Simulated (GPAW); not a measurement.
# CeMnNi4 (F-43m) in GPAW: atomic charges with PBE

Aim: the atomic charges of CeMnNi4 with PBE.

All numbers are computed with GPAW 26.7.0; they aren't measurements. Logs are shortened: lines on timing, memory, paths and dates and some standing lists are left out, and cuts for length are marked. The log counts tension as positive stress, the text compression.

### 1 Starting point

The structure is cubic, space group F-43m (No. 216). The conventional cell has a = 6.934 Å, b = 6.934 Å, c = 6.934 Å, α = 90.00°, β = 90.00°, γ = 90.00°. Around Ce (site symmetry -43m) lie 12 Ni at 2.88 Å and 4 Mn at 3.00 Å. Ni (site symmetry 3m) has 6 Ni at 2.43 to 2.48 Å as nearest neighbours. Mn (site symmetry -43m) has 12 Ni at 2.87 Å and 4 Ce at 3.00 Å as nearest neighbours.

The cell is a database's computed one.

### 2 Atomic charges, PBE, collinear spin, ferromagnetic start

File run.py:

```python
import numpy as np
import spglib
from ase import Atoms
from ase.dft.bandgap import bandgap
from ase.io import read, write
from ase.units import Bohr, GPa
from gpaw import GPAW, PW
from gpaw.analyse.hirshfeld import HirshfeldPartitioning

atoms = read('CeMnNi4.cif')
cell, positions, numbers = spglib.find_primitive(
    (atoms.cell[:], atoms.get_scaled_positions(), atoms.numbers), symprec=1e-4)
atoms = Atoms(numbers, cell=cell, scaled_positions=positions, pbc=True)
atoms.set_initial_magnetic_moments([1.0, 1.0, 1.0, 1.0, 1.0, 4.0])

calc = GPAW(mode=PW(800),
            xc='PBE',
            kpts={'size': (5, 5, 5), 'gamma': True},
            occupations={'name': 'fermi-dirac', 'width': 0.05},
            setups={'Mn': 'v3', 'Ni': 'v3'},
            nbands=-22,
            convergence={'density': 1e-05, 'energy': 1e-05},
            maxiter=80,
            legacy_gpaw=True,
            txt='gpaw.txt')
atoms.calc = calc
energy = atoms.get_potential_energy()
forces = atoms.get_forces()
stress = atoms.get_stress()
calc.write('gs.gpw')
write('result.traj', atoms)
print(f'Energy: {energy:.6f} eV')
print('Forces (eV/A):')
print(forces.round(4))
print('Stress (GPa):', (stress / GPa).round(3))
print('Moments:', calc.get_magnetic_moments().round(3))
print('Fermi level:', round(calc.get_fermi_level(), 4), 'eV')
print(f'Gap: {bandgap(calc)[0]:.4f} eV, direct: {bandgap(calc, direct=True)[0]:.4f} eV')

hirshfeld = HirshfeldPartitioning(calc)
print('Hirshfeld charges:', *np.round(hirshfeld.get_charges(), 4))
print('Hirshfeld volume ratios:', *np.round(hirshfeld.get_effective_volume_ratios(), 4))

# fields on the real-space grid
write('density.cube', atoms, data=calc.get_pseudo_density() * Bohr**3)
write('potential.cube', atoms, data=calc.get_electrostatic_potential())
write('spin.cube', atoms, data=(calc.get_pseudo_density(spin=0) - calc.get_pseudo_density(spin=1)) * Bohr**3)
```

File CeMnNi4.cif:

```cif
data_CeMnNi4
_cell_length_a 6.93410600
_cell_length_b 6.93410600
_cell_length_c 6.93410600
_cell_angle_alpha 90.00000000
_cell_angle_beta 90.00000000
_cell_angle_gamma 90.00000000
_space_group_name_H-M_alt 'F-43m'
_space_group_name_Hall 'F -4 2 3'
_space_group_IT_number 216
loop_
_space_group_symop_operation_xyz
'x,y,z'
'y,-x,-z'
'-x,-y,z'
'-y,x,-z'
'x,-y,-z'
'y,x,z'
'-x,y,-z'
'-y,-x,z'
'z,x,y'
'-z,y,-x'
'z,-x,-y'
'-z,-y,x'
'-z,x,-y'
'z,y,x'
'-z,-x,y'
'z,-y,-x'
'y,z,x'
'-x,-z,y'
'-y,z,-x'
'x,-z,-y'
'-y,-z,x'
'x,z,y'
'y,-z,-x'
'-x,z,-y'
'x,y+1/2,z+1/2'
'y,-x+1/2,-z+1/2'
'-x,-y+1/2,z+1/2'
'-y,x+1/2,-z+1/2'
'x,-y+1/2,-z+1/2'
'y,x+1/2,z+1/2'
'-x,y+1/2,-z+1/2'
'-y,-x+1/2,z+1/2'
'z,x+1/2,y+1/2'
'-z,y+1/2,-x+1/2'
'z,-x+1/2,-y+1/2'
'-z,-y+1/2,x+1/2'
'-z,x+1/2,-y+1/2'
'z,y+1/2,x+1/2'
'-z,-x+1/2,y+1/2'
'z,-y+1/2,-x+1/2'
'y,z+1/2,x+1/2'
'-x,-z+1/2,y+1/2'
'-y,z+1/2,-x+1/2'
'x,-z+1/2,-y+1/2'
'-y,-z+1/2,x+1/2'
'x,z+1/2,y+1/2'
'y,-z+1/2,-x+1/2'
'-x,z+1/2,-y+1/2'
'x+1/2,y,z+1/2'
'y+1/2,-x,-z+1/2'
'-x+1/2,-y,z+1/2'
'-y+1/2,x,-z+1/2'
'x+1/2,-y,-z+1/2'
'y+1/2,x,z+1/2'
'-x+1/2,y,-z+1/2'
'-y+1/2,-x,z+1/2'
'z+1/2,x,y+1/2'
'-z+1/2,y,-x+1/2'
'z+1/2,-x,-y+1/2'
'-z+1/2,-y,x+1/2'
'-z+1/2,x,-y+1/2'
'z+1/2,y,x+1/2'
'-z+1/2,-x,y+1/2'
'z+1/2,-y,-x+1/2'
'y+1/2,z,x+1/2'
'-x+1/2,-z,y+1/2'
'-y+1/2,z,-x+1/2'
'x+1/2,-z,-y+1/2'
'-y+1/2,-z,x+1/2'
'x+1/2,z,y+1/2'
'y+1/2,-z,-x+1/2'
'-x+1/2,z,-y+1/2'
'x+1/2,y+1/2,z'
'y+1/2,-x+1/2,-z'
'-x+1/2,-y+1/2,z'
'-y+1/2,x+1/2,-z'
'x+1/2,-y+1/2,-z'
'y+1/2,x+1/2,z'
'-x+1/2,y+1/2,-z'
'-y+1/2,-x+1/2,z'
'z+1/2,x+1/2,y'
'-z+1/2,y+1/2,-x'
'z+1/2,-x+1/2,-y'
'-z+1/2,-y+1/2,x'
'-z+1/2,x+1/2,-y'
'z+1/2,y+1/2,x'
'-z+1/2,-x+1/2,y'
'z+1/2,-y+1/2,-x'
'y+1/2,z+1/2,x'
'-x+1/2,-z+1/2,y'
'-y+1/2,z+1/2,-x'
'x+1/2,-z+1/2,-y'
'-y+1/2,-z+1/2,x'
'x+1/2,z+1/2,y'
'y+1/2,-z+1/2,-x'
'-x+1/2,z+1/2,-y'
loop_
_atom_site_label
_atom_site_type_symbol
_atom_site_symmetry_multiplicity
_atom_site_Wyckoff_symbol
_atom_site_fract_x
_atom_site_fract_y
_atom_site_fract_z
_atom_site_occupancy
Ce1 Ce 4 a 0.0000000000 0.0000000000 0.0000000000 1
Ni1 Ni 16 e 0.6237953300 0.1237953300 0.8762046700 1
Mn1 Mn 4 d 0.2500000000 0.2500000000 0.7500000000 1
```

Potentials or basis: GPAW PAW data sets (gpaw-data 1.2.1), newer versions, pw.

The run is started by

```
OMP_NUM_THREADS=1 python run.py
```

gpaw.txt:

```text
___ ___ ___ _ _ _
 |   |   |_  | | | |
 | | | | | . | | | |
 |__ |  _|___|_____|  26.7.0
 |___|_|

Input parameters:
  convergence: {density: 1e-05,
                energy: 1e-05}
  kpts: {gamma: True,
         size: (5, 5, 5)}
  maxiter: 80
  mode: {ecut: 800.0,
         name: pw}
  nbands: -22
  occupations: {name: fermi-dirac,
                width: 0.05}
  setups: {Mn: v3,
           Ni: v3}
  xc: PBE

System changes: positions, numbers, cell, pbc, initial_charges, initial_magmoms

Initialize ...

species:
  Ce:
    name:    Cerium
    Z:       58.0
    valence: 12
    core:    46
    charge:  0.0  # [|e|]
    compensation charges:
      type: gauss
      rc: 0.35  # [Å]
      lmax: 2
    cutoffs:
      filter: 1.17  # [Å]
      core: 2.14  # [Å]
    projectors
    | kind |    occ | energy [eV] | rcut [Å] |
    |------|--------|-------------|----------|
    |   5s |  2.000 |     -40.589 |    1.164 |
    |   6s |  2.000 |      -3.745 |    1.164 |
    |   5p |  6.000 |     -23.225 |    1.164 |
    |   6p |  0.000 |      -1.348 |    1.164 |
    |   5d |  1.000 |      -3.058 |    1.164 |
    |   4f |  1.000 |      -5.376 |    1.164 |
    |    d |        |      24.153 |    1.164 |
    |    f |        |      21.835 |    1.164 |

    Using partial waves for Ce as LCAO basis

  Ni:
    name:    Nickel
    Z:       28.0
    valence: 18
    core:    10
    charge:  0.0  # [|e|]
    compensation charges:
      type: gauss
      rc: 0.30  # [Å]
      lmax: 2
    cutoffs:
      filter: 1.95  # [Å]
      core: 0.75  # [Å]
    projectors
    | kind |    occ | energy [eV] | rcut [Å] |
    |------|--------|-------------|----------|
    |   3s |  2.000 |    -111.059 |    1.058 |
    |   4s |  2.000 |      -5.643 |    1.058 |
    |   3p |  6.000 |     -71.388 |    1.005 |
    |   4p |  0.000 |      -1.225 |    1.005 |
    |   3d |  8.000 |      -8.874 |    1.111 |
    |    d |        |      18.338 |    1.111 |

    Using partial waves for Ni as LCAO basis

  Mn:
    name:    Manganese
    Z:       25.0
    valence: 15
    core:    10
    charge:  0.0  # [|e|]
    compensation charges:
      type: gauss
      rc: 0.29  # [Å]
      lmax: 2
    cutoffs:
      filter: 1.85  # [Å]
      core: 0.87  # [Å]
    projectors
    | kind |    occ | energy [eV] | rcut [Å] |
    |------|--------|-------------|----------|
    |   3s |  2.000 |     -85.879 |    1.005 |
    |   4s |  2.000 |      -5.107 |    1.005 |
    |   3p |  6.000 |     -54.593 |    0.953 |
    |   4p |  0.000 |      -1.370 |    0.953 |
    |   3d |  5.000 |      -6.771 |    1.058 |
    |    d |        |      20.441 |    1.058 |

    Using partial waves for Mn as LCAO basis

Reference energy: -438125.718737  # eV

Spin-polarized calculation.
Initial magnetic moment: 9.000000

Convergence criteria:
 Maximum [total energy] change in last 3 cyles: 1e-05 eV / valence electron
 Maximum integral of absolute [dens]ity change: 1e-05 electrons / valence electron
 Maximum integral of absolute [eigenst]ate change: 4e-08 eV^2 / valence electron
 Maximum number of scf [iter]ations: 80
 (Square brackets indicate name in SCF output, whereas a 'c' in
 the SCF output indicates the quantity has converged.)

Symmetries present (total): 24

  ( 1  0  0)  ( 1  0  0)  ( 1  0 -1)  ( 1  0 -1)  ( 1 -1  0)  ( 1 -1  0)
  ( 0  1  0)  ( 0  0  1)  ( 0  1 -1)  ( 0  0 -1)  ( 0 -1  1)  ( 0 -1  0)
  ( 0  0  1)  ( 0  1  0)  ( 0  0 -1)  ( 0  1 -1)  ( 0 -1  0)  ( 0 -1  1)

  ( 0  1  0)  ( 0  1  0)  ( 0  1 -1)  ( 0  1 -1)  ( 0  0  1)  ( 0  0  1)
  ( 1  0  0)  ( 0  0  1)  ( 1  0 -1)  ( 0  0 -1)  ( 1  0  0)  ( 0  1  0)
  ( 0  0  1)  ( 1  0  0)  ( 0  0 -1)  ( 1  0 -1)  ( 0  1  0)  ( 1  0  0)

  ( 0  0 -1)  ( 0  0 -1)  ( 0 -1  1)  ( 0 -1  1)  ( 0 -1  0)  ( 0 -1  0)
  ( 1  0 -1)  ( 0  1 -1)  ( 1 -1  0)  ( 0 -1  0)  ( 1 -1  0)  ( 0 -1  1)
  ( 0  1 -1)  ( 1  0 -1)  ( 0 -1  0)  ( 1 -1  0)  ( 0 -1  1)  ( 1 -1  0)

  (-1  1  0)  (-1  1  0)  (-1  0  1)  (-1  0  1)  (-1  0  0)  (-1  0  0)
  (-1  0  1)  (-1  0  0)  (-1  1  0)  (-1  0  0)  (-1  1  0)  (-1  0  1)
  (-1  0  0)  (-1  0  1)  (-1  0  0)  (-1  1  0)  (-1  0  1)  (-1  1  0)

125 k-points: 5 x 5 x 5 Monkhorst-Pack grid
10 k-points in the irreducible part of the Brillouin zone
       k-points in crystal coordinates                weights
   0:     0.00000000    0.00000000    0.00000000          1/125
   1:     0.20000000    0.20000000    0.00000000          6/125
   2:     0.20000000    0.20000000    0.20000000          8/125
   3:     0.40000000    0.20000000   -0.20000000         24/125
   4:     0.40000000    0.20000000    0.20000000         12/125
   5:     0.40000000    0.40000000   -0.40000000         24/125
   6:     0.40000000    0.40000000   -0.20000000         12/125
   7:     0.40000000    0.40000000    0.00000000          6/125
   8:     0.40000000    0.40000000    0.20000000         24/125
   9:     0.40000000    0.40000000    0.40000000          8/125

Wave functions: Plane wave expansion
  Cutoff energy: 800.000 eV
  Number of coefficients (min, max): 4272, 4305
  Pulay-stress correction: 0.000000 eV/Ang^3 (de/decut=0.000000)
  Using FFTW library
  ScaLapack parameters: grid=1x1, blocksize=None
  Wavefunction extrapolation:
    Improved wavefunction reuse through dual PAW basis

Occupation numbers: Fermi-Dirac:
  width: 0.0500  # eV

Eigensolver
   Davidson(niter=2)

Densities:
  Coarse grid: 32*32*32 grid
  Fine grid: 64*64*64 grid
  Total Charge: 0.000000

Density mixing:
  Method: fullspin
  Backend: msr1
  Linear mixing parameter: 0.05
  old densities: 10
  Width of damping distribution: 1.1
  Damping of long wavelength oscillations: 20

Hamiltonian:
  XC and Coulomb potentials evaluated on a 64*64*64 grid
  Using the PBE Exchange-Correlation functional
  External potential:
    NoExternalPotential

XC parameters: PBE with 2 nearest neighbor stencil

Number of atoms: 6
Number of atomic orbitals: 85
Number of bands in calculation: 76
Number of valence electrons: 99
Bands to converge: occupied

... initialized

Initializing position-dependent things.

Density initialized from atomic densities
Creating initial wave functions:
  76 bands from LCAO basis set

                        Mn
                 Ni
                    Ni
                     Ni
                Ni

       Ce

Atomic positions and initial magnetic moments

Positions:
   0 Ce     0.000000    0.000000    0.000000    ( 0.0000,  0.0000,  1.0000)
   1 Ni     4.325463    4.325463    2.608643    ( 0.0000,  0.0000,  1.0000)
   2 Ni     4.325463    2.608643    4.325463    ( 0.0000,  0.0000,  1.0000)
   3 Ni     2.608643    2.608643    2.608643    ( 0.0000,  0.0000,  1.0000)
   4 Ni     2.608643    4.325463    4.325463    ( 0.0000,  0.0000,  1.0000)
   5 Mn     5.200579    5.200579    5.200579    ( 0.0000,  0.0000,  4.0000)

Unit cell:
           periodic     x           y           z      points  spacing
  1. axis:    yes    0.000000    3.467053    3.467053    32     0.1251
  2. axis:    yes    3.467053    0.000000    3.467053    32     0.1251
  3. axis:    yes    3.467053    3.467053    0.000000    32     0.1251

  Lengths:   4.903153   4.903153   4.903153
  Angles:   60.000000  60.000000  60.000000

Effective grid spacing dv^(1/3) = 0.1365

iter:   1   -62.133906                   +9.0153
iter:   2   -58.741617   -0.59  -1.17    +8.8741
iter:   3   -53.362810   -1.65  -1.36    +8.6991
iter:   4   -46.300165   -0.85  -1.45    +7.9843
iter:   5   -48.920769   -1.18  -1.57    +8.0431
iter:   6   -46.561266   -1.11  -1.56    +7.1789
iter:   7   -45.853473   -2.14  -1.63    +6.8170
iter:   8   -58.162703   -1.04  -1.87    +5.5794
iter:   9   -47.160151   -2.42  -1.79    +5.6995
iter:  10   -46.334055   -3.34  -1.71    +5.7111
iter:  11   -48.947184   -2.20  -1.70    +4.6626
[... 21 lines left out ...]
iter:  33   -45.469776   -3.18  -2.72    +4.7462
iter:  34   -45.225729   -3.98  -2.65    +4.7372
iter:  35   -45.223598   -5.19  -2.57    +4.7373
iter:  36   -45.198401   -4.12  -2.45    +4.7368
iter:  37   -45.157529   -3.73  -2.51    +4.7117
iter:  38   -45.167548   -3.74  -3.04    +4.7629
iter:  39   -45.184289   -4.43  -2.96    +4.7812
iter:  40   -45.159279   -4.35  -2.81    +4.8129
iter:  41   -45.152746   -4.39  -3.16    +4.8185
iter:  42   -45.152156   -5.20  -3.37    +4.8225
iter:  43   -45.152678c  -5.48  -3.80    +4.8376
iter:  44   -45.152277c  -5.39  -3.72    +4.8363
iter:  45   -45.152176c  -5.60  -4.04    +4.8384
iter:  46   -45.152089c  -5.27  -3.96    +4.8340
iter:  47   -45.152107c  -6.29  -3.88    +4.8329
iter:  48   -45.152394c  -6.02  -4.31    +4.8323
iter:  49   -45.152199c  -6.86  -4.23    +4.8330
iter:  50   -45.152123c  -7.06  -4.68    +4.8335
iter:  51   -45.152156c  -7.87c -4.51    +4.8339
iter:  52   -45.152186c  -7.89c -4.99    +4.8340
iter:  53   -45.152174c  -9.02c -4.99    +4.8340
iter:  54   -45.152167c  -9.15c -5.47c   +4.8340

Converged after 54 iterations.

Dipole moment: (8.770354, 8.770354, 8.770354) |e|*Ang

Total magnetic moment: (0.000000, 0.000000, 4.833988)
Local magnetic moments:
   0 Ce ( 0.000000,  0.000000, -0.234402)
   1 Ni ( 0.000000,  0.000000,  0.336669)
   2 Ni ( 0.000000,  0.000000,  0.336669)
   3 Ni ( 0.000000,  0.000000,  0.336669)
   4 Ni ( 0.000000,  0.000000,  0.336669)
   5 Mn ( 0.000000,  0.000000,  3.604990)

Energy contributions relative to reference atoms: (reference = -438125.718737)

Kinetic:        +13.924323
Potential:       -4.783023
External:        +0.000000
XC:             -54.880888
Entropy (-ST):   -0.026087
Local:           +0.600464
SIC:             +0.000000
--------------------------
Free energy:    -45.165211
Extrapolated:   -45.152167

Spin contamination: 0.517786 electrons
Showing only first 2 kpts
                      Up                     Down
 Kpt  Band  Eigenvalues  Occupancy  Eigenvalues  Occupancy
  0    47     11.11766    0.98785     11.23415    0.88781
  0    48     11.11766    0.98785     11.59310    0.00600
  0    49     11.11766    0.98785     11.59310    0.00600
  0    50     11.15119    0.97651     11.59310    0.00600

  1    47     10.49179    1.00000     11.41308    0.18091
  1    48     10.60552    1.00000     11.66277    0.00150
  1    49     10.60552    1.00000     11.73730    0.00034
  1    50     10.80183    0.99998     11.73730    0.00034

Fermi level: 11.33757

No gap
No difference between direct/indirect transitions

Forces in eV/Ang:
  0 Ce    0.00000   -0.00000   -0.00000
  1 Ni   -0.00116   -0.00116    0.00116
  2 Ni   -0.00116    0.00116   -0.00116
  3 Ni    0.00116    0.00116    0.00116
  4 Ni    0.00116   -0.00116   -0.00116
  5 Mn   -0.00000    0.00000    0.00000

Stress tensor:
    -0.010600     0.000000     0.000000
     0.000000    -0.010600     0.000000
     0.000000     0.000000    -0.010600
Writing to gs.gpw (mode='')

Initializing position-dependent things.
```

It took 10 min on 1 thread of Arm Neoverse V1, shared host; peak memory 0.84 GiB.

Results:

| Property | Result |
| --- | --- |
| Free energy | -45.1652 eV |
| Pressure | 1.7 GPa |
| Band gap on the k mesh | none (metal or under the smearing width) |
| Net moment | 4.83 μB per cell |
| Site moments | Ce -0.23; Ni +0.34; Mn +3.60 μB |
| Hirshfeld charges | Ce +0.16; Ni -0.08; Mn +0.16 e |

Forces on the atoms (eV/Å):
```
Ce   0.000  0.000  0.000
Ni  -0.001 -0.001  0.001
Ni  -0.001  0.001 -0.001
Ni   0.001  0.001  0.001
Ni   0.001 -0.001 -0.001
Mn   0.000  0.000  0.000
```

Levels at points of the mesh, in eV from the Fermi level:
Spin up:
| k point | band 49 | band 50 | band 51 | band 52 | band 53 | band 54 | band 55 | band 56 |
| --- | --- | --- | --- | --- | --- | --- | --- | --- |
| (0.00, 0.00, 0.00) | -0.22 | -0.22 | -0.19 | -0.19 | -0.19 | -0.08 | 0.76 | 0.76 |
Spin down:
| k point | band 45 | band 46 | band 47 | band 48 | band 49 | band 50 |
| --- | --- | --- | --- | --- | --- | --- |
| (0.00, 0.00, 0.00) | -0.26 | -0.26 | -0.26 | -0.10 | 0.26 | 0.26 |

Caveat: one-centre terms of the f shell are cut off; the magnetic or orbital state may not be the lowest; spin-orbit coupling is left out, which moves the levels of the heavy elements; without U or exact exchange the f levels are misplaced, which can close gaps and shift moments and volumes. The state reached can hang on the start; a lower one may exist.
